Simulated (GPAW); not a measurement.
Wanted: an ASE script for a GPAW 26.7.0 run.

```yaml
Task: relaxation of cell and atoms
Functional: PBEsol
Potentials_or_basis: PAW data sets generated in the run's folder for this functional
Cutoff: 600 eV
Basis: pw
k_mesh: 8 × 8 × 8
Occupations: fermi-dirac, width 0.05 eV
Spin: no spin polarisation
Target_pressure: 20 GPa
Maxiter: 150
Optimizer: BFGS
Fmax: 0.02 eV/Å
Max_steps: 60
Target_pressure: 20 GPa
Convergence: density=1e-05 forces=0.0001
```

The system is Ca.

```
Ca
1.0
    -2.24000    2.24000    2.24000
     2.24000   -2.24000    2.24000
     2.24000    2.24000   -2.24000
Ca
1
Direct
  0.00000 0.00000 0.00000
```

This isn't the form of Ca at room conditions, which is fcc.

The input as run:

run.py

```python
from ase import Atoms
from ase.filters import FrechetCellFilter
from ase.io import write
from ase.optimize import BFGS
from ase.units import GPa
from gpaw import GPAW, PW, setup_paths

setup_paths.insert(0, '.')

atoms = Atoms(['Ca'],
              cell=[[-2.24, 2.24, 2.24],
                    [2.24, -2.24, 2.24],
                    [2.24, 2.24, -2.24]],
              scaled_positions=[[0.0, 0.0, 0.0]],
              pbc=True)

calc = GPAW(mode=PW(600),
            xc='PBEsol',
            kpts={'size': (8, 8, 8), 'gamma': True},
            occupations={'name': 'fermi-dirac', 'width': 0.05},
            nbands=12,
            convergence={'density': 1e-05, 'forces': 0.0001},
            maxiter=150,
            txt='gpaw.txt')
atoms.calc = calc
opt = BFGS(FrechetCellFilter(atoms, scalar_pressure=20 * GPa), trajectory='relax.traj', logfile='-')
done = opt.run(fmax=0.02, steps=60)
calc.write('gs.gpw')
write('result.traj', atoms)
print('Converged:', done)
print('Cell:', atoms.cell.cellpar().round(4))
print('Volume:', round(atoms.get_volume(), 4))
print(atoms.get_scaled_positions().round(5))
```

Potentials or basis: PAW data sets generated in the run's folder for this functional, pw.

Launch:

```sh
$ gpaw-setup -f PBEsol Ca
$ OMP_NUM_THREADS=1 python run.py
```

Results of the run:

```
Relaxed volume                                         : 24.08 Å³/atom
Relaxed cell                                           : a = 3.151 Å, b = 3.151 Å, c = 3.151 Å, α = 109.47°, β = 109.47°, γ = 109.47°
Space group after relaxing (to 0.05 Å)                 : Im-3m (No. 229)
Energy change on relaxing (the enthalpy is what falls) : +701.8 meV/atom
Ionic steps                                            : 4
Pressure after relaxing                                : 19.9 GPa
Band gap on the k mesh                                 : none (metal or under the smearing width)
```

Caveat: the real-space grid changes only in steps as the cell moves; the volume moved by over 15 % at a fixed basis, so the end points are rough.

Wall time 36 s on 1 thread of Arm Neoverse V1, on a shared host, peak memory 0.15 GiB.
